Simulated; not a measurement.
Property card for HfS3

The calculation used DFT PBEsol, scalar-relativistic, plane waves, PAW.

Plane waves to 420 eV, a k mesh through Γ of 6×8×4 on the computed 8-atom cell and Gaussian smearing (0.02 eV); no spin polarisation.

The structure is relaxed at this level of theory with its symmetry kept. Whether it is the stable form of this composition wasn't checked.

Space group P2_1/m (No. 11). a = 5.039 Å, b = 3.568 Å, c = 9.079 Å, α = 90.00°, β = 97.09°, γ = 90.00°
```csv
atom,site,symmetry,x,y,z
Hf,2e,m,0.2839,0.7500,0.6526
S,2e,m,0.8857,0.7500,0.1766
S,2e,m,0.2382,0.2500,0.4467
S,2e,m,0.5295,0.2500,0.8237
```

| Quantity | Value |
| --- | --- |
| Space group | P2_1/m (No. 11) |
| Volume per atom | 20.25 Å³ |
| Formation energy from the elements' standard states (uncorrected) | -1.255 eV/atom |
| Kohn–Sham band gap | 0.89 eV, indirect from (0.185, 0.000, -0.029) to B |
| Löwdin character of the top 1 eV of the valence band | S 3p 80 %, Hf 5d 17 % |
| Löwdin character of the lowest 1 eV of the conduction band | S 3p 52 %, Hf 5d 36 %, unprojected 6 % |
| Electron masses at the edge by Cartesian direction of the standard setting (m_e; degenerate bands sorted by energy; no spin-orbit coupling) | x: 0.89; y: 0.26; z: 3.4 |
| Hole masses at the edge by Cartesian direction of the standard setting (m_e; degenerate bands sorted by energy; no spin-orbit coupling) | x: 1.2; y: 0.29; z: 3.4 |
| Bader charges (e) | Hf (2 in the cell) 2.02, S (2 in the cell) -0.48, S (2 in the cell) -1.06, S (2 in the cell) -0.48 |

Spin-orbit coupling is left out, which matters for the bands of heavy elements. Each cell of HfS3 holds layers, and where no dispersion correction was added their binding is poorly described.

Time and hardware: 9 of the runs behind this (inputs of 2 to 32 atoms) took 4.3 s to 2.1 min of wall time each (median 1.7 min), on 1 to 8 threads of Intel Xeon Platinum 8488C (Sapphire Rapids), where recorded. Of these: PBEsol cell relaxation, 75 s on 4 threads; PBEsol fixed-volume relaxation (4 runs), 1.7 to 1.8 min each on 2 threads; PBEsol single point, 2.1 min on 2 threads. The times give a sense of scale, and aren't a controlled comparison. Some hosts were shared, and the program was a development build.
